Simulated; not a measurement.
The cell is the one relaxed in the Materials Project (mp-30867), not relaxed further here; entries there can be hypothetical. The listed cell was then made from it by scaling, straining or moving an atom.

ScRu: DFT, LDA, all-electron PAW with datasets made for the crystal, scalar-relativistic. What sets it apart from a plain run of this crystal: x and y strained by +2 %, z held.

Command: `dft run input.yaml --threads 1 --pin off --max-ram 2048MiB --backend cpu --events-out ev --progress --plain --runs-dir out` The run took 16 s on 1 thread of Arm Neoverse V2 (shared host).

```yaml
crystal:
  lattice:
    - [3.26250417, 0.0, 0.0]
    - [0.0, 3.26250417, 0.0]
    - [0.0, 0.0, 3.1985335]
  atoms:
    - { symbol: Sc, position: [0.5, 0.5, 0.5] }
    - { symbol: Ru, position: [0.0, 0.0, 0.0] }
kpoints:
  mp_grid: { grid: [10, 10, 10] }
scf:
  occupations: { method: fermi_dirac, width: 0.08 }
hamiltonian:
  xc: lda
  pseudopotentials: { kind: all_electron, datasets: crystal }
output:
  forces: true
  stress: true
  eigenvalues: true
  efg: { contact_densities: true }
```

Output (standing set-up lines are left out):

```
Crystal: 2 atoms, lattice volume = 34.045 Å³
Basis set: ecut = 260 eV, 333 PW (Γ)
Symmetry: 16 space group operations
Space group: P4/mmm (ITA 123), of the structure as read, at distance tolerance 3.2e-5 Å
k-points: 126 of 1000
iter 1 solved again at ethr=2.94e-2 eV; its pass at ethr=1.00e-1 eV (dr2=7.95e0 eV) is discarded
SCF iter   1: F=—  HF=-143925.837317 eV  |F-HF|=—  |Δ(HF+E_count)|=         —  Δρ=1.35e-1  dr2=8.14e0  ethr=2.94e-2  ⟨swp⟩=2.0  Hψ=13931  notcnv=0
preconditioner: auto → none  [metal: Δε(μ)=0.005 eV  Ē_g=6.379 eV  σ=0.080 eV  W_gap=0.02  n_scr=6 (ndim 8)  ℏωp=21.1 eV  f_vac=0.000  D(μ)=2.25/eV (n_scr^D=26)  sad-step TF]
iter 2 solved again at ethr=2.85e-3 eV; its pass at ethr=2.94e-2 eV (dr2=7.70e-1 eV) is discarded
SCF iter   2: F=—  HF=-143924.849889 eV  |F-HF|=—  |Δ(HF+E_count)|=   9.87e-1  Δρ=4.09e-2  dr2=7.86e-1  ethr=2.85e-3  ⟨swp⟩=2.4  Hψ=10632  notcnv=0  defer=3
SCF iter   3: F=—  HF=-143924.679650 eV  |F-HF|=—  |Δ(HF+E_count)|=   1.70e-1  Δρ=1.96e-2  dr2=1.61e-1  ethr=2.85e-3  ⟨swp⟩=3.2  Hψ=6237  notcnv=0
SCF iter   4: F=—  HF=-143924.726162 eV  |F-HF|=—  |Δ(HF+E_count)|=   4.65e-2  Δρ=2.75e-2  dr2=4.03e-1  ethr=5.95e-4  ⟨swp⟩=3.0  Hψ=7514  notcnv=0  recentre
SCF iter   5: F=—  HF=-143924.708212 eV  |F-HF|=—  |Δ(HF+E_count)|=   1.80e-2  Δρ=5.18e-3  dr2=7.37e-3  ethr=5.95e-4  ⟨swp⟩=3.0  Hψ=5707  notcnv=0
SCF iter   6: F=—  HF=-143924.714859 eV  |F-HF|=—  |Δ(HF+E_count)|=   6.65e-3  Δρ=4.20e-3  dr2=9.64e-3  ethr=2.73e-5  ⟨swp⟩=2.5  Hψ=4514  notcnv=0
SCF iter   7: F=—  HF=-143924.715417 eV  |F-HF|=—  |Δ(HF+E_count)|=   5.58e-4  Δρ=2.71e-4  dr2=8.72e-6  ethr=2.73e-5  ⟨swp⟩=2.0  Hψ=4395  notcnv=0
SCF iter   8: F=—  HF=-143924.715427 eV  |F-HF|=—  |Δ(HF+E_count)|=   1.05e-5  Δρ=1.26e-4  dr2=2.14e-6  ethr=3.23e-8  ⟨swp⟩=3.5  Hψ=7129  notcnv=0
SCF iter   9: F=-143924.715427 eV  HF=-143924.715427 eV  |F-HF|=4.98e-9  |Δ(HF+E_count)|=   2.60e-7  Δρ=1.52e-5  dr2=3.56e-8  ethr=7.94e-9  ⟨swp⟩=2.0  Hψ=4394  notcnv=0
SCF 1 converged in 9 iterations: F = -143924.715440 eV  dr2 = 3.56e-8
  Residual-converged pass: ⟨swp⟩=4.0  Hψ=7148  notcnv=0  max |occ|·‖R‖ = 5.2e-6 eV (tolerance 5.3e-6 eV)  dr2=3.96e-8  dr2_onsite=1.17e-8  max |Δocc| = 6.5e-10
  greatest PAW one-centre occupation: 1.001 electrons in one spin orbital (limit 2), on the Ru atom at site 1 (counted from 0), in its partial waves of l = 0
SCF converged after 9 iterations
Free energy (F): -143924.715440 eV
Harris-Foulkes:  -143924.715440 eV  (|F-HF|=4.98e-9)
Internal energy: -143924.666990 eV  (E = F + TS)
E sigma→0 (E₀):  -143924.691215 eV
Entropy (-TS):   -0.048450 eV (-24.225 meV/atom)
Past the cutoff: the bands carry plane waves up to 1.75 times it, of which those up to 1.5 times it add -0.000442 eV an atom, each by itself; the spheres take 0.000291 eV an atom off the energy for waves past 1.75 times it
By the cutoff:   a pressure is off by up to 0.007 GPa (1.2 times the spheres' own share and the shells' term, over an atom's volume, and 0.004 GPa: a bound that held against runs at twice the plane waves)
Past the cutoffs: a stress includes 0.0009 GPa for waves and charges beyond them, in addition to the slope of what the spheres take
In the spheres:  the bands' charges fall short by 1.0e-6 e at most (sound up to 1e-3)
Fermi energy:    16.303238 eV
--- Per-component energies (eV) ---
  The terms above E_closure are by the made datasets' own strengths, without shells solved beside the bands.
--- Forces (eV/Å), atoms counted from 1 ---
  atom   1  Sc     0.00000000     0.00000000     0.00000000
  atom   2  Ru    -0.00000000    -0.00000000     0.00000000
  max |Σ_I F_I| component: 1.17e-29 eV/Å
--- Stress (GPa, compression-positive) ---
      -14.378760       0.000000       0.000000
        0.000000     -14.378760       0.000000
        0.000000       0.000000     -11.924041
  P = ⅓ Tr σ = -13.5605 GPa (-135.605 kbar)
--- PAW observables at the nuclei: V_zz in 10²¹ V/m², potentials from the cell's mean, atoms counted from 1 ---
  atom   1  Sc V_zz =    +0.143881   η = 0.0000   by run symmetry: allowed
            electrostatic potential = -2373.353772 V   contact ρ = 48284.164161 e/Å³
  atom   2  Ru V_zz =    -0.294292   η = 0.0000   by run symmetry: allowed
            electrostatic potential = -6793.649507 V   contact ρ = 716497.297617 e/Å³
--- Band table (eV; the first three rows and the last of 126) ---
  k-point 0: bands = ["-55.0624", "-31.5920", "-25.1102", "-25.1102", "-25.1006", "-10.4079", "-10.4079", "-10.3918", "10.6087", "13.0531", "13.0801", "15.9116", "16.0422", "16.0422", "19.2299", "19.4192", "21.2946", "21.2946", "21.3154"]
  k-point 1: bands = ["-55.0618", "-31.5899", "-25.1092", "-25.1092", "-25.1087", "-10.4218", "-10.4069", "-10.4069", "10.8000", "13.1379", "13.2119", "15.9618", "15.9944", "15.9944", "19.2518", "19.2976", "20.8890", "20.8890", "21.2260"]
  k-point 2: bands = ["-55.0603", "-31.5846", "-25.1298", "-25.1066", "-25.1066", "-10.4996", "-10.4041", "-10.4041", "11.3446", "13.3807", "13.5661", "15.8750", "15.8750", "16.1006", "18.7969", "19.4406", "20.1119", "20.1119", "20.9857"]
  k-point 125: bands = ["-55.0471", "-31.5198", "-25.1811", "-25.1698", "-25.1698", "-10.6423", "-10.6079", "-10.6079", "14.3105", "14.3105", "14.3884", "16.3514", "16.3514", "16.4475", "17.3718", "17.4720", "21.3223", "21.4106", "24.5269"]
```

Spin polarisation is left out, and whether a magnetic state lies lower isn't shown here.
